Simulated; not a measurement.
Density of states of a Zr$_{4}$N$_{3}$ cell (a crystal with N atoms taken out, relaxed), per eV and atom, broadened by Gaussian smearing of width 0.1 eV and averaged over bins of 0.4 eV, from 8 eV under the Fermi level at most up to where the solved bands end.

The calculation used DFT PBE, scalar-relativistic, plane waves, PAW.

Plane waves to 420 eV, a k mesh through Γ of 6×6×6 on the computed 14-atom cell and Gaussian smearing (0.10 eV); no spin polarisation.

```xyz
14
Lattice="-0.0006 4.5678 -4.6165 4.6163 4.5691 0.0019 4.6167 -0.0022 -4.6182" Properties=species:S:1:pos:R:3 pbc="T T T"
Zr    4.5673    4.5600   -2.2554
Zr    2.3112    2.3086   -2.3085
Zr    4.6198    6.8765   -4.6160
Zr    2.2589    4.5595   -4.5646
Zr    6.9795    4.5577   -4.6685
Zr    4.6191    2.2405   -4.6178
Zr    6.9266    6.8086   -6.9248
Zr    4.6707    4.5576   -6.9782
N     2.3105    4.5597   -2.3075
N     4.6187    6.8446   -2.3066
N     2.3107    6.8436   -4.6160
N     4.6189    9.1280   -4.6151
N     6.9275    6.8435   -4.6157
N     4.6190    6.8427   -6.9253
```

```tsv
E − E_F (eV)	total	Zr 4d	N 2p	Zr 5s	Zr 4p
-7.05	0.045	0.016	0.022	0.005	0.000
-6.65	0.252	0.083	0.130	0.028	0.003
-6.25	0.672	0.194	0.369	0.077	0.011
-5.85	0.561	0.152	0.326	0.056	0.013
-5.45	0.857	0.239	0.534	0.053	0.017
-5.05	1.516	0.463	0.993	0.018	0.026
-4.65	0.986	0.285	0.656	0.008	0.022
-4.25	0.857	0.238	0.573	0.007	0.024
-3.85	0.488	0.125	0.339	0.002	0.014
-3.45	0.150	0.043	0.101	0.001	0.003
-3.05	0.050	0.016	0.032	0.000	0.001
-2.65	0.066	0.052	0.011	0.001	0.000
-2.25	0.193	0.133	0.024	0.023	0.002
-1.85	0.625	0.419	0.056	0.111	0.010
-1.45	0.602	0.482	0.045	0.041	0.007
-1.05	0.324	0.277	0.028	0.008	0.002
-0.65	0.285	0.244	0.026	0.007	0.001
-0.25	0.352	0.297	0.039	0.008	0.001
0.15	0.433	0.363	0.048	0.010	0.002
0.55	0.546	0.452	0.061	0.015	0.002
0.95	0.500	0.405	0.061	0.015	0.001
```

The columns after the total are the largest Löwdin projections on the valence shells of the potentials, so they needn't add up, and the weight of a shell that a potential lacks goes to other orbitals. The cell has no gap on the mesh.

Cost: 2 runs of about 6 core-minutes in all (earlier runs that led there not counted), on Arm Neoverse V2 (shared hosts).